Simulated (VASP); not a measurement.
Input of a VASP 6.6.1 run:

Contents of INCAR:

```
PREC     = Accurate       # precision mode
ENCUT    = 520            # plane-wave cutoff, eV
EDIFF    = 1E-6           # SCF threshold, eV
ISMEAR   = 0              # smearing method
SIGMA    = 0.02           # smearing width, eV
LREAL    = F              # projectors in reciprocal space
LASPH    = T              # aspherical terms in the spheres
NELM     = 100            # most SCF steps
ALGO     = Fast           # electronic algorithm
ISIF     = 2              # what is computed and relaxed
LWAVE    = F              # write WAVECAR
LCHARG   = T              # write CHGCAR
GGA      = PE             # functional
LELF     = T              # ELF
LVHAR    = T            
NBANDS   = 11             # bands
```

KPOINTS

```
Automatic mesh
0
Gamma
  8 8 8
```

File POSCAR:

```
BeS
1.0
   -0.0084632500      2.4797322500      2.4611567500
    2.4835880000     -0.0224070000      2.4751005000
    2.4714872500      2.4815752500     -0.0103062500
Be S
1 1
Direct
    0.0000371134     -0.0076247423     -0.0019546392
    0.7499628866      0.7576247423      0.7519546392
```

Potentials or basis: VASP PAW PBE potentials, release 64 (Be, S).

The run is started by

```console
$ cat potpaw_PBE.64/Be/POTCAR potpaw_PBE.64/S/POTCAR > POTCAR
$ mpirun -np 1 vasp_std > vasp.out
```

Question: Predict the band gap on the k mesh.

Answer: 3.09 eV, indirect (least direct gap 5.10 eV).

Question: What does it give for the pressure?

Answer: -4.2 GPa.

Stress tensor (GPa, compression positive):
```
-4.23  1.19  0.29
 1.19 -4.56  1.43
 0.29  1.43 -3.90
```

A k mesh can miss the band edges.

Time and hardware: the PBE single point behind this (2 atoms in its input) took 50 s (wall time) on one MPI rank of Intel Xeon 6975P-C (Granite Rapids). The host was shared with other jobs.
